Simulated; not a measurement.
A (001) slab of Sr₂CuO₃ (Immm (No. 71)), 6 planes, outer planes CuO (top) and SrO (bottom), with 12 atoms (Sr4Cu2O6) in a surface cell of A = 14.086 Å², as cut from the bulk:

```xyz
12
Lattice="3.5450 0.0000 0.0000 0.0000 3.9736 0.0000 0.0000 0.0000 25.8061" Properties=species:S:1:pos:R:3 pbc="T T T"
Sr    1.7725    0.0000    7.5000
O     0.0000    1.9868    7.6010
O     1.7725    0.0000   10.0148
Sr    0.0000    1.9868   10.1158
Cu    1.7725    0.0000   11.9740
O     1.7725    1.9868   11.9740
Sr    0.0000    1.9868   13.8321
O     1.7725    0.0000   13.9331
O     0.0000    1.9868   16.3469
Sr    1.7725    0.0000   16.4479
Cu    0.0000    1.9868   18.3061
O     0.0000    0.0000   18.3061
```

All numbers below come from DFT PBE, scalar-relativistic, plane waves, PAW. Cutoff 420 eV; k points 10×9×1 on the computed 12-atom cell (Γ-centred); Gaussian smearing, width 0.10 eV; no spin polarisation. A dipole correction removes the field between periodic images along c.

Against the same 12 atoms in the bulk, the slab as cut lies 2.173 eV higher and the relaxed slab 2.069 eV higher.

Q: Work out the surface energy before and after relaxation.

A: The slab has two faces, so γ = (E_slab − N·E_bulk)/(2A), the mean of both. As cut: 2.173/(2 × 14.086) = 0.0771 eV/Å², and 1 eV/Å² = 16.02 J/m², so γ = 1.24 J/m². Relaxed: 2.069/(2 × 14.086) = 0.0734 eV/Å² = 1.18 J/m². Relaxation recovers 5 % of the cost of cutting.

Q: What is the ideal work of this cut, per area?

A: Griffith's ideal work is 2γ: 2.47 J/m² if the new faces stay rigid, 2.35 J/m² if they relax. Other cuts parallel to this plane can cost less. One thickness was run, 6 planes, so γ can still shift with it.

Spin polarisation was left out, and a magnetic state may lie lower.

Wall-clock times, where recorded: PBE single point (2 runs, 6 to 12 atoms), 21 to 68 s each; PBE relaxation (12 atoms), 9.6 min; PBE cell relaxation (6 atoms), 14 min. They ran on one thread of Intel Xeon 6975P-C (Granite Rapids), where recorded. Launch command of the longest: `dft run input.yaml --threads 1 --pin off --max-ram 3072MiB --backend cpu --events-out ev --progress --plain --runs-dir out`. This isn't a like-for-like benchmark. Some hosts were shared with other jobs. The program was a development build.
